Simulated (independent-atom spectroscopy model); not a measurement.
**Cr₃Ir: microprobe k-ratios**

Material: Cr₃Ir, density 11.369 g/cm³ (from a cell in the Crystallography Open Database). k-ratios are calculated against notional pure-element standards by Monte Carlo with 8000 tracks; absorption is included, secondary fluorescence is not, and H to Be give no line.

Beam 10 keV at normal incidence, take-off angle 40°.

| line | mass share (%) | k-ratio | k / mass fraction | escaping fraction | mean depth (nm) |
| --- | --- | --- | --- | --- | --- |
| Cr Kα | 44.8 | 0.520 | 1.16 | 0.97 | 53 |
| Ir Mα | 55.2 | 0.475 | 0.86 | 0.86 | 78 |

Run: 0.41 s of CPU time on 1 thread of Intel(R) Xeon(R) Processor @ 2.60GHz (shared host), peak memory 0.87 GiB. The time includes the standards where they had not yet been cached.
